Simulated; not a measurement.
# Ta2C: a ladder of calculations

Cell of run 1: a COD entry, its atoms then relaxed with PBE in this cell.

```
CELL_PARAMETERS angstrom
3.10590 0.00000 0.00000
-1.55295 2.68979 0.00000
0.00000 0.00000 4.94640
ATOMIC_POSITIONS crystal
Ta 0.33333 0.66667 0.25352
Ta 0.66667 0.33333 0.74648
C 0.00000 0.00000 0.00000
```

Sites (sets of like atoms) are named by element and the number of their first atom in this list.

All runs are DFT with the program (plane waves and PAW, scalar-relativistic unless spin–orbit coupling is named, Γ-centred meshes, Fermi–Dirac smearing where given) in this cell.

Run 1: PBE, atoms relaxed; 420 eV, 17×17×10 k-points, smearing 0.05 eV.
Run 2: r2SCAN, at the relaxed atoms; 500 eV, 17×17×10 k-points, smearing 0.05 eV.
Run 3: PBE with spin–orbit coupling, at the relaxed atoms; 420 eV, 17×17×10 k-points, smearing 0.05 eV.
Run 4: LDA, at the relaxed atoms; 420 eV, 17×17×10 k-points, smearing 0.05 eV.
Run 5: PBEsol, at the relaxed atoms; 420 eV, 17×17×10 k-points, smearing 0.05 eV.

**Question.** What does each run give, and what moves the gradients most?

**Answer.** 

```tsv
run	Ta V_zz (η)
1	-8.42 (0.00)
2	-8.17 (0.00)
3	-8.69 (0.00)
4	-8.49 (0.00)
5	-8.36 (0.00)
```

V_zz in 10²¹ V/m²; 1 of the 2 sets of like atoms are followed. Against run 1, the gradient tensors on these sites move by at most 0.24 in run 2 (Ta), 0.27 in run 3 (Ta), 0.08 in run 4 (Ta), 0.06 in run 5 (Ta). Taken one at a time, the functional (between the two that differ most) moves the tensors on these sites by up to 0.32 (largest principal value of the change, on Ta), spin–orbit coupling by 0.27 (Ta). Without a gap such differences can lie within the error of the k-mesh, so this order isn't firm.

With these PAW files V_zz is typically within 2 to 3 % of all-electron values, but misses above 10 % occur on Ta. In runs 1, 2, 3, 4, 5 there is no gap above 0.1 eV, so the gradients can move by 10 % or more with the k-mesh. In run 4 the atoms aren't at the calculated equilibrium (largest force 0.31 eV/Å). The cell isn't the equilibrium one in run 4 (calculated pressure -9 GPa), and the entry's cell may itself be off.

Time and hardware: 5 timed runs behind this (inputs of 3 atoms) took 16 s to 2.1 min of wall time each (median 32 s), on one thread of Intel Xeon Platinum 8259CL (Skylake/Cascade Lake). Launch command: `dft run input.yaml --threads 1 --pin off --max-ram 3072MiB --backend cpu --events-out ev --progress --plain --runs-dir out`. The hosts were shared, so the times are rough. The program was a development build.
